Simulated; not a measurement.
Wanted: the native input for a run.

| Item | Value |
| --- | --- |
| Task | band structure |
| Functional | HSE06 |
| Potentials or basis | built-in PAW |
| Cutoff | 420 eV (not typed: the program's choice for these potentials) |
| k mesh | 5 × 5 × 5 |
| Occupations | fermi-dirac, width 0.05 eV |
| Spin | no spin polarisation |
| Path | [["G", "L", "B1"], ["B", "Z", "G", "X"], ["Q", "F", "P1", "Z"], ["L", "P"]] |
| Points for each segment of the path | 4 |

The system is NaTiO2.

```
Ti Na O
1.0
     1.50659    0.86983    5.39905
    -1.50659    0.86983    5.39905
     0.00000   -1.73966    5.39905
Ti Na O
1 1 2
Direct
  0.50000 0.50000 0.50000
  0.00000 0.00000 0.00000
  0.23620 0.23620 0.23620
  0.76380 0.76380 0.76380
```

The cell comes from a database or a generator and needn't be the stable form of this composition.

The input as run:

input

```
crystal:
  lattice:
    - [1.50659145, 0.8698309792, 5.3990454898]
    - [-1.50659145, 0.8698309792, 5.3990454898]
    - [0.0, -1.7396619584, 5.3990454898]
  atoms:
    - { symbol: Ti, position: [0.5, 0.5, 0.5] }
    - { symbol: Na, position: [0.0, 0.0, 0.0] }
    - { symbol: O, position: [0.23619639, 0.23619639, 0.23619639] }
    - { symbol: O, position: [0.76380361, 0.76380361, 0.76380361] }
hamiltonian:
  xc: hse06
  pseudopotentials: { kind: paw }
kpoints:
  mp_grid: { grid: [5, 5, 5] }
  band_path:
    path:
      - [[0.0, 0.0, 0.0], [0.5, 0.0, 0.0], [0.5, 0.1839705871, -0.1839705871]]
      - [[0.8160294129, 0.5, 0.1839705871], [0.5, 0.5, 0.5], [0.0, 0.0, 0.0], [0.3419852936, 0.0, -0.3419852936]]
      - [[0.6580147064, 0.3419852936, 0.0], [0.5, 0.5, 0.0], [0.6580147064, 0.6580147064, 0.1839705871], [0.5, 0.5, 0.5]]
      - [[0.5, 0.0, 0.0], [0.8160294129, 0.3419852936, 0.3419852936]]
    npoints: 4
scf:
  occupations: { method: fermi_dirac, width: 0.05 }
  n_extra_bands: 10
output:
  forces: true
  stress: true
  eigenvalues: true
  fatbands: false
```

It gave:

```
Pressure               : -3.7 GPa
Largest force          : 0.207 eV/Å
Band gap on the k mesh : none (metal or under the smearing width)
```

Caveat: the k mesh is coarse (spacing up to 0.49 Å⁻¹), so the values aren't converged, least of all with exact exchange; the pressure holds a Pulay correction of +0.4 GPa for the finite cutoff; an odd number of electrons without spin polarisation forces a metal; a magnetic or distorted state may lie lower; the PAW data sets come from PBE, with cores solved anew for the run's functional, which leaves a small shift of forces and pressure; the thresholds are loose for stress.

Run time: 96 s on 1 × NVIDIA H100 80GB HBM3 with 2 threads of AMD EPYC 7R13 Processor (Zen 3), on a shared host, peak memory 2.4 GiB.
